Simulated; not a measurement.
A run of the program is set up as follows.

File input.yaml:

```yaml
crystal:
  lattice:
    - [4.0473293151, 0.0, 0.0]
    - [-2.0236646576, 3.5050900044, 0.0]
    - [0.0, 0.0, 18.05206491]
  atoms:
    - { symbol: In, position: [0.3333333333, 0.6666666667, 0.07739049] }
    - { symbol: In, position: [0.3333333333, 0.6666666667, 0.92260951] }
    - { symbol: In, position: [0.0, 0.0, 0.42260632] }
    - { symbol: In, position: [0.0, 0.0, 0.57739368] }
    - { symbol: Se, position: [0.3333333333, 0.6666666667, 0.35298428] }
    - { symbol: Se, position: [0.3333333333, 0.6666666667, 0.64701572] }
    - { symbol: Se, position: [0.6666666667, 0.3333333333, 0.14699993] }
    - { symbol: Se, position: [0.6666666667, 0.3333333333, 0.85300007] }
hamiltonian:
  xc: pbe
  pseudopotentials: { kind: paw }
kpoints:
  mp_grid: { grid: [6, 6, 2] }
scf:
  occupations: { method: fermi_dirac, width: 0.05 }
output:
  forces: true
  stress: true
  eigenvalues: true
relax:
  f_tol: 0.01
  max_steps: 40
  cell: { stress_tol: 0.05, p_target: 10.0 }
```

Potentials or basis: built-in PAW.

Launch:

```console
$ dft run input.yaml --threads 4 --pin off --max-ram 11264MiB --backend cpu --events-out ev --progress --plain --runs-dir out
```

(1) Predict the space group after relaxing (to 0.05 Å).

(2) Estimate the relaxed volume.

Results:

(1) P-6m2 (No. 187).

(2) 24.88 Å³/atom.

Caveat: the volume moved by over 15 %; spin-orbit coupling is left out, which moves the levels of the heavy elements; this functional lacks dispersion, which binds the layers, so the pressure and a relaxed spacing across them are unreliable.

A run of the PBE cell relaxation behind this (8 atoms in its input) needed 16 s on 4 threads of AMD EPYC 9R45 (Zen 5), with a peak memory of 0.88 GiB. The host was shared, so the time is rough. The program was a development build.
